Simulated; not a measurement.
Input, command and steps of a relaxation.

```yaml
crystal:
  lattice:
    - [4.53313, 0.0, 0.0]
    - [0.0, 4.53313, 0.0]
    - [0.0, 0.0, 4.53313]
  atoms:
    - { symbol: Na, position: [0.0, 0.5, 0.5] }
    - { symbol: Na, position: [0.5, 0.0, 0.5] }
    - { symbol: Na, position: [0.5, 0.5, 0.0] }
    - { symbol: Br, position: [0.0, 0.0, 0.0] }
    - { symbol: O, position: [0.5, 0.5, 0.5] }
basis:
  ecutwfc: 420
kpoints:
  mp_grid: { grid: [6, 6, 6] }
hamiltonian:
  xc: pbe
scf:
  occupations: { method: gaussian, width: 0.02 }
output:
  forces: true
  stress: true
  eigenvalues: true
relax:
  adjacent_minimum: "off"
  f_tol: 0.005
  max_steps: 80
  cell: { stress_tol: 0.05 }
```

```bash
dft run input.yaml --threads 1 --pin off --max-ram 2560MiB --backend cpu --events-out ev --progress --plain --runs-dir out
```

Method: DFT PBE, scalar-relativistic, plane waves, PAW.

Of 6 frames 5 are shown, positions in Å and forces in eV/Å; the SCF threshold varies from step to step. Steps run on the plane waves of an earlier cell, with a Pulay correction in the pressure. The basis is chosen afresh for the last frame, the zero of the energies, and at times for earlier ones too; energy and pressure step there, also at an unchanged geometry.

```xyz
5
Lattice="4.5331 0.0000 0.0000 0.0000 4.5331 0.0000 0.0000 0.0000 4.5331" Properties=species:S:1:pos:R:3:forces:R:3 pbc="T T T" step=1 free_energy_over_end_meV_per_atom=4.65 pressure_GPa=1.69
Na    0.0000    2.2666    2.2666    0.0000    0.0000    0.0000
Na    2.2666    0.0000    2.2666    0.0000    0.0000    0.0000
Na    2.2666    2.2666    0.0000    0.0000    0.0000    0.0000
Br    0.0000    0.0000    0.0000    0.0000    0.0000    0.0000
O     2.2666    2.2666    2.2666    0.0000    0.0000    0.0000
5
Lattice="4.5717 0.0000 0.0000 0.0000 4.5717 0.0000 0.0000 0.0000 4.5717" Properties=species:S:1:pos:R:3:forces:R:3 pbc="T T T" step=2 free_energy_over_end_meV_per_atom=1.48 pressure_GPa=0.72
Na    0.0000    2.2858    2.2858    0.0000    0.0000    0.0000
Na    2.2858    0.0000    2.2858    0.0000    0.0000    0.0000
Na    2.2858    2.2858    0.0000    0.0000    0.0000    0.0000
Br    0.0000    0.0000    0.0000    0.0000    0.0000    0.0000
O     2.2858    2.2858    2.2858    0.0000    0.0000    0.0000
5
Lattice="4.6012 0.0000 0.0000 0.0000 4.6012 0.0000 0.0000 0.0000 4.6012" Properties=species:S:1:pos:R:3:forces:R:3 pbc="T T T" step=3 free_energy_over_end_meV_per_atom=0.90 pressure_GPa=0.04
Na    0.0000    2.3006    2.3006    0.0000    0.0000    0.0000
Na    2.3006    0.0000    2.3006    0.0000    0.0000    0.0000
Na    2.3006    2.3006    0.0000    0.0000    0.0000    0.0000
Br    0.0000    0.0000    0.0000    0.0000    0.0000    0.0000
O     2.3006    2.3006    2.3006    0.0000    0.0000    0.0000
5
Lattice="4.6012 0.0000 0.0000 0.0000 4.6012 0.0000 0.0000 0.0000 4.6012" Properties=species:S:1:pos:R:3:forces:R:3 pbc="T T T" step=4 free_energy_over_end_meV_per_atom=0.03 pressure_GPa=0.11
Na    0.0000    2.3006    2.3006    0.0000    0.0000    0.0000
Na    2.3006    0.0000    2.3006    0.0000    0.0000    0.0000
Na    2.3006    2.3006    0.0000    0.0000    0.0000    0.0000
Br    0.0000    0.0000    0.0000    0.0000    0.0000    0.0000
O     2.3006    2.3006    2.3006    0.0000    0.0000    0.0000
5
Lattice="4.6063 0.0000 0.0000 0.0000 4.6063 0.0000 0.0000 0.0000 4.6063" Properties=species:S:1:pos:R:3:forces:R:3 pbc="T T T" step=6 free_energy_over_end_meV_per_atom=0.00 pressure_GPa=0.01
Na    0.0000    2.3032    2.3032    0.0000    0.0000    0.0000
Na    2.3032    0.0000    2.3032    0.0000    0.0000    0.0000
Na    2.3032    2.3032    0.0000    0.0000    0.0000    0.0000
Br    0.0000    0.0000    0.0000    0.0000    0.0000    0.0000
O     2.3032    2.3032    2.3032    0.0000    0.0000    0.0000
```

It took 28 s on 1 thread of Arm Neoverse N1 (shared host), peak memory 0.35 GiB.